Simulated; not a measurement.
# Sr2CuO3

The computed numbers are results of r²SCAN, scalar-relativistic (collinear spin) in a plane-wave PAW code at 500 eV, Γ-centred 10×10×10 mesh, 0.05 eV Gaussian smearing; PAW files: the program's generated set soft_2.

```cif
data_structure
_symmetry_space_group_name_H-M 'Immm'
_symmetry_Int_Tables_number 71
_cell_length_a 3.5106
_cell_length_b 3.9290
_cell_length_c 12.5863
_cell_angle_alpha 90.000
_cell_angle_beta 90.000
_cell_angle_gamma 90.000
_cell_volume 173.61
loop_
_atom_site_label
_atom_site_type_symbol
_atom_site_symmetry_multiplicity
_atom_site_Wyckoff_symbol
_atom_site_fract_x
_atom_site_fract_y
_atom_site_fract_z
_atom_site_occupancy
Sr1 Sr 4 j 0.00000 0.50000 0.64678 1
Cu1 Cu 2 d 0.00000 0.50000 0.00000 1
O1 O 4 j 0.00000 0.50000 0.84595 1
O2 O 2 a 0.00000 0.00000 0.00000 1
```

The chain of runs began from a cell as deposited in COD, expanded in volume.

The cell is relaxed to zero pressure at this level.

The run used a cell of 6 atoms; the mesh refers to it.

| Quantity | Value |
| --- | --- |
| Volume | 14.47 Å³/atom |
| Magnetic state | non-magnetic (the starting moments died out) |
| Site spin moments | none |
| Bader charges | Sr 1.56; Cu 0.90; O -1.37, -1.27 e |
| Formation energy from the elements (0 K, uncorrected) | -2.31 eV/atom |

(1) Estimate the band gap at this level of theory (r²SCAN).

Answer:

(1) zero (metallic).

The calculation's cell holds 57 valence electrons, an odd number. Without magnetic order each band takes two, so one stays part-filled and the crystal must be a metal. (Only strong correlation, outside this picture, could make a Mott insulator of it.)

**The experiment.** The Crystallography Open Database holds a cell as deposited of orthorhombic Sr2CuO3 (space group Immm), temperature not stated (1989): axes, shortest first, 3.503, 3.916, 12.716 Å, 14.54 Å³/atom.

**Comparison.** The computed cell (3.511, 3.929, 12.586 Å, 14.47 Å³/atom) differs from the database's by −0.5 % in volume, about −0.2 % in length. The axes miss by +0.2 %, +0.3 %, −1.0 %, so errors cancel in the volume. 

The starting moments died out; a magnetic state reached from other starts isn't excluded. No antiparallel order was tried, and in such compounds it can hold moments and open a gap where a parallel start collapses.

Time and hardware: the run behind this (6 atoms in its input, 3 SCF iterations) took 2.2 min of wall time on 4 threads of Arm Neoverse V2, with a peak memory of 2.4 GiB. The command was `dft run input.yaml --threads 4 --pin off --max-ram 7168MiB --backend cpu --events-out ev --progress --plain --runs-dir out`. The host was shared with other jobs. The program was a development build.
